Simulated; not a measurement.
Which element?

Cell vectors (Å):

```
0.0000 2.7252 2.7252
2.7252 0.0000 2.7252
2.7252 2.7252 0.0000
```

```csv
atom,a,b,c
X,0.0000,0.0000,0.0000
P,0.7500,0.7500,0.7500
```

The calculation used r²SCAN, all-electron LAPW, scalar-relativistic. k mesh 8×8×8, strains of ±0.005, fixed occupations.

Elastic constants of a crystal by Kohn-Sham DFT: slopes of the stress over finite engineering strains of the given cell, Voigt indices, Cartesian axes as in the cell vectors.

```
index  elastic (GPa)
   11          142.7
   12           60.8
   44           73.1
```

Q: All X atoms are one element. Which one was computed?

A: Ga; the crystal is GaP (F-43m).

Keep in mind: constants at zero field, no piezoelectric stiffening.

Run time: the r2SCAN elastic-constant run behind this (2 atoms in its input) took 6.4 min (wall time) on one thread of Intel Xeon Platinum 8375C (Ice Lake), with a peak memory of 0.52 GiB. The host was shared, and the program was a development build.
